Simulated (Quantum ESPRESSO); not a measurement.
**GeSe: equation of state with PBE**

GeSe:

```
Se Ge
1.0
     0.00000    2.80845    2.80845
     2.80845    0.00000    2.80845
     2.80845    2.80845    0.00000
Se Ge
1 1
Direct
  0.50000 0.50000 0.50000
  0.00000 0.00000 0.00000
```

Measurements of this composition are mostly on another form, of space group No. 62.

* Program: Quantum ESPRESSO 7.5
* Task: equation of state
* Functional: PBE
* Potentials or basis: SSSP 1.3 efficiency PBE
* Cutoff: 748 eV
* Density cutoff: 5987 eV
* k mesh: 8 × 8 × 8
* Occupations: fermi-dirac, width 0.05 eV
* Spin: no spin polarisation

```json
{
  "Equilibrium volume": "22.69 Å³/atom",
  "Bulk modulus": "57 GPa",
  "Pressure derivative of the bulk modulus": "4.4"
}
```

Energy against volume, from the lowest point:
| volume (Å³/atom) | energy (meV/atom) |
| --- | --- |
| 20.822 | 31.99 |
| 21.265 | 17.87 |
| 21.708 | 8.13 |
| 22.151 | 2.30 |
| 22.594 | 0.00 |
| 23.037 | 0.86 |
| 23.481 | 4.58 |

All runs of the series together: 2.4 min on 1 thread of Intel(R) Xeon(R) Platinum 8488C (Sapphire Rapids) (shared host).
